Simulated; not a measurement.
## CoPdO$_{2}$ as a strained film

Theory: DFT PBE+U, scalar-relativistic, plane waves, PAW. (420 eV cutoff, 12×12×2 k-mesh, Gaussian smearing of 0.10 eV, no spin polarisation, U_eff Co 3.32 eV on d shells)

The relaxed crystal:

```
Co Pd O
1.0
     2.86617    0.00000    0.00000
    -1.43309    2.48218    0.00000
     0.00000    0.00000   17.83326
Co Pd O
3 3 6
Direct
  0.66667 0.33333 0.83333
  0.33333 0.66667 0.16667
  0.00000 0.00000 0.50000
  0.00000 0.00000 0.00000
  0.66667 0.33333 0.33333
  0.33333 0.66667 0.66667
  0.33333 0.66667 0.77896
  0.00000 0.00000 0.88771
  0.00000 0.00000 0.11229
  0.66667 0.33333 0.22104
  0.66667 0.33333 0.44562
  0.33333 0.66667 0.55438
```

The a-b plane is strained alike in both directions, as on a substrate, while c and the atoms relax within the symmetry that the strain leaves. Stress is positive in compression; energies are free energies at the smearing used, per atom. In a metal the modulus and the response of c depend on the k mesh and the smearing, and in simple metals such as Al they can be off by tens of per cent.

A cell with an odd number of electrons and no spin polarisation is a metal by construction and may be lower with spin.

| strain (%) | c (Å) | σ in plane (GPa) | ΔE (meV/atom) |
| --- | --- | --- | --- |
| -6.0 | 18.3674 | 28.42 | 101.02 |
| -4.0 | 18.1842 | 17.32 | 42.71 |
| -2.0 | 18.0093 | 7.95 | 10.21 |
| +0.0 | 17.8333 | 0.09 | 0.00 |
| +2.0 | 17.6837 | -6.55 | 8.92 |
| +4.0 | 17.5303 | -12.04 | 34.12 |
| +6.0 | 17.3818 | -16.54 | 73.11 |

Get the biaxial modulus twice, from the stresses and from the energies of the innermost pair.

From stress: M = −Δσ/Δε = (7.95 − (-6.55)) / 0.040 = 363 GPa. Two in-plane directions each store σε/2, so the energy density is Mε²: M = (mean ΔE)/(V ε²) = 9.56 meV / (10.573 Å³ × 0.020²) × 0.16022 GPa Å³/meV = 362 GPa. The two agree.

How well does Mε², with M from the stresses, predict the outermost points?

86.2 meV predicted against 101.0 computed at -6.0 %; 86.2 meV predicted against 73.1 computed at +6.0 %. Compression costs more than stretching, the usual sign of bonds that stiffen as they shorten.

How does c respond, and up to what thickness can a film with 1 % or 2 % misfit stay coherent on a thick substrate?

c answers with ε_c = −0.46 ε. In an isotropic solid that ratio is 2ν/(1 − ν), so ν = r/(2 + r) = 0.19. A film of thickness h stores Mε²h per area, 36.3 mJ/m² per nm at 1 %. The Matthews–Blakeslee balance for pure edge misfit dislocations, h = b/(8πf(1 + ν)) × (ln(h/b) + 1), with b taken as the in-plane vector a = 2.87 Å, solved by iteration, gives 3.3 nm at f = 1 % and 1.1 nm at 2 %. This is an isotropic estimate in which the moduli cancel; the real Burgers vector, glide system, anisotropy and slow kinetics can shift it by a factor of a few, mostly upward.

Wall times with 12 atoms in the input, where recorded: PBE+U single point, 43 s on one thread of Arm Neoverse V2; PBE+U cell relaxation (6 runs), 1.7 to 2.3 min each on one thread of Intel Xeon 6975P-C (Granite Rapids). Launch command: `dft run input.yaml --threads 1 --pin off --max-ram 2560MiB --backend cpu --events-out ev --progress --plain --runs-dir out`. This isn't a like-for-like benchmark. The hosts were shared with other jobs. The program was a development build.
